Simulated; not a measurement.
## ZnS (Wurtzite-2H): the effect of functional

The system is ZnS (Wurtzite-2H).

```
CELL_PARAMETERS angstrom
3.88574 0.00000 0.00000
-1.94287 3.36515 0.00000
0.00000 0.00000 6.35627
ATOMIC_POSITIONS crystal
Zn 0.66667 0.33333 0.50000
Zn 0.33333 0.66667 0.00000
S 0.66667 0.33333 0.88500
S 0.33333 0.66667 0.38500
```

The cell isn't the ideal one: volume scaled by 1.06.

Alike in all runs:

* Program: an electronic-structure code
* Task: single point
* Potentials or basis: all-electron LAPW, scalar-relativistic
* Basis error allowed: 0.002 eV/atom
* k mesh: 8 × 8 × 5
* Occupations: fermi-dirac, width 0.05 eV
* Spin: no spin polarisation

| functional | cutoff | gap on the mesh (eV) | pressure (GPa) | largest force (eV/Å) |
| --- | --- | --- | --- | --- |
| LDA | 253 eV (chosen from the basis error) | 1.72 | -7.3 | 0.23 |
| PBEsol | 252 eV (chosen from the basis error) | ? | ? | ? |
| r2SCAN | 252 eV (chosen from the basis error) | 2.54 | -3.9 | 0.25 |

Problem. What does the run with functional PBEsol give?

Solution. gap on the mesh 1.85 eV; pressure -5.0 GPa; largest force 0.24 eV/Å.

Wall times with 4 atoms in the input: LDA single point, 21 s; PBEsol single point, 23 s; r2SCAN single point, 36 s. They ran on 2 threads of Intel Xeon Platinum 8375C (Ice Lake). The times give a sense of scale, and aren't a controlled comparison. The hosts were shared with other jobs. The program was a development build.
